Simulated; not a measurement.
Debugging a dry run that shows the plan of CaO, space group Fm-3m (the DFT code, driven from Python).

Input file `cao.cif`:
```cif
data_CaO
_cell_length_a 3.403305
_cell_length_b 3.403305
_cell_length_c 3.403305
_cell_angle_alpha 60.00000
_cell_angle_beta 60.00000
_cell_angle_gamma 60.00000
_symmetry_space_group_name_H-M 'P 1'
_symmetry_Int_Tables_number 1
loop_
_symmetry_equiv_pos_as_xyz
'x, y, z'
loop_
_atom_site_label
_atom_site_type_symbol
_atom_site_fract_x
_atom_site_fract_y
_atom_site_fract_z
Ca1 Ca    0.000000    0.000000    0.000000
O2 O    0.500000    0.500000    0.500000
```

`cao.py`
```python
"""Dry run for CaO: grids, bands and k-points."""

import dft as az
from ase.io import read

XC = "PBE"
CUTOFF_EV = 550
SMEARING = "fixed"

atoms = read("cao.cif")
cell = az.Crystal.from_ase(atoms)

calc = (
    cell.calculation()
    .functional(XC)
    .pseudopotentials("uspp")
    .basis(CUTOFF_EV)
    .kpoints(6)
    .occupations(SMEARING)
)
session = calc.session()
print("features:", ", ".join(session.active_features))
print("SCF threshold (eV):", session.dr2_threshold)
planned = session.plan(dry_run=True)
told = planned.describe()
for name in ("ecut_ev", "ecutrho_ev", "n_bands", "nominal_top_band", "n_pw_range", "fft_dense", "fft_smooth", "n_sym_ops", "cell_volume_ang3"):
    print(f"{name:18s} {told[name]}")
print("irreducible k-points and weights")
for k, weight in zip(told.kpoints_frac, told.kweights):
    print(f"  {k[0]:8.4f} {k[1]:8.4f} {k[2]:8.4f}  {weight:.5f}")
```

```console
$ python cao.py
Traceback (most recent call last):
  File "cao.py", line 16, in <module>
    .pseudopotentials("uspp")
     ~~~~~~~~~~~~~~~~^^^^^^^^
  ...
dft.errors.InputError: .pseudopotentials('uspp'): not one of nc, nc_fr, paw, paw_fr, all_electron  [hamiltonian.pseudopotentials.kind]
$ echo $?
1
```
(Library frames cut from the traceback.)

What is wrong, and how is it mended?

The fault: that kind of potential isn't served. Mended:

```diff
--- before
+++ after
@@ -15,3 +15,3 @@
     .functional(XC)
-    .pseudopotentials("uspp")
+    .pseudopotentials("paw")
     .basis(CUTOFF_EV)
```

After the fix:

```console
$ python cao.py
features: AnyPaw, Paw, PbeFamilyXc, StepOccupations
SCF threshold (eV): 1e-07
ecut_ev            550.0
ecutrho_ev         2200.0
n_bands            12
nominal_top_band   8
n_pw_range         [790, 869]
fft_dense          [27, 27, 27]
fft_smooth         [25, 25, 25]
n_sym_ops          48
cell_volume_ang3   27.873250476264502
irreducible k-points and weights
    0.0000   0.0000   0.0000  0.00463
    0.0000   0.0000   0.1667  0.03704
    0.0000   0.0000   0.3333  0.03704
    0.0000   0.0000  -0.5000  0.01852
    0.0000   0.1667   0.1667  0.02778
    0.0000   0.1667   0.3333  0.11111
    0.0000   0.1667  -0.5000  0.11111
    0.0000   0.1667  -0.3333  0.11111
    0.0000   0.1667  -0.1667  0.05556
    0.0000   0.3333   0.3333  0.02778
    0.0000   0.3333  -0.5000  0.11111
    0.0000   0.3333  -0.3333  0.05556
    0.0000  -0.5000  -0.5000  0.01389
    0.1667   0.3333  -0.5000  0.11111
    0.1667   0.3333  -0.3333  0.11111
    0.1667  -0.5000  -0.3333  0.05556
```

 Fixed occupations are right only where the crystal has a gap.
